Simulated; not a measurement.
# Si: a single-point run

Wanted: a converged single-point run for Si, and a check of what comes out. The structure is shown as the input types it.

Computed with an electronic-structure code (DFT, r2SCAN, all-electron LAPW, scalar-relativistic, unless a step's input says otherwise).

**1. The system as given**

The structure is tetragonal, space group I4_1/amd (No. 141). The conventional cell has a = 4.703 Å, b = 4.703 Å, c = 2.636 Å, α = 90.00°, β = 90.00°, γ = 90.00°. Around Si (site symmetry -4m2) lie 6 Si at 2.44 to 2.64 Å.

Coordinates:

```cif
data_structure
_symmetry_space_group_name_H-M 'P 1'
_symmetry_Int_Tables_number 1
_cell_length_a 3.5771
_cell_length_b 3.5771
_cell_length_c 3.5771
_cell_angle_alpha 97.803
_cell_angle_beta 97.803
_cell_angle_gamma 136.757
_cell_volume 29.15
loop_
_atom_site_label
_atom_site_type_symbol
_atom_site_fract_x
_atom_site_fract_y
_atom_site_fract_z
_atom_site_occupancy
Si1 Si 0.25000 0.75000 0.50000 1
Si2 Si 0.50000 0.50000 0.00000 1
```

**2. Running it**

File input.yaml:

```yaml
crystal:
  lattice:
    - [-2.351443864, 2.351443864, 1.3180945644]
    - [2.351443864, -2.351443864, 1.3180945644]
    - [2.351443864, 2.351443864, -1.3180945644]
  atoms:
    - { symbol: Si, position: [0.25, 0.75, 0.5] }
    - { symbol: Si, position: [0.5, 0.5, 0.0] }
kpoints:
  mp_grid: { grid: [16, 16, 16] }
scf:
  occupations: { method: fixed }
  max_iter: 80
hamiltonian:
  xc: r2scan
  pseudopotentials: { kind: all_electron, lapw: { basis_error: 0.00025 } }
output:
  forces: true
  stress: true
  eigenvalues: true
```

The run is started by

```
dft run input.yaml --threads 1 --pin off --max-ram 2048MiB --backend cpu --events-out ev --progress --plain --runs-dir out
```

**Question.** How will this run end, and is anything wrong with its input?

The program finished normally, with warnings (band overlap at count, metallic iterate, unresolved pair at count). Its log warns: «a fill by count may have filled part of one level: at k-index 294 the highest filled band, 9.408569 eV, and the lowest empty band, 9.408569 eV, stand 2.309e-14 eV apart ...»

The suspect setting: scf.occupations.method is fixed; scf.occupations.width is missing. The risk: fixed occupations where they can't hold. The run converged, but that does not make its result sound.

Run again and compare: set scf.occupations.method to fermi_dirac and scf.occupations.width to 0.08.

Run times: of two timed runs behind this (inputs of 2 atoms), the shorter needed 68 s of wall time and the longer 75 s, on one thread of Intel Xeon Platinum 8259CL (Skylake/Cascade Lake). The hosts were shared, so the times are rough. The program was a development build.
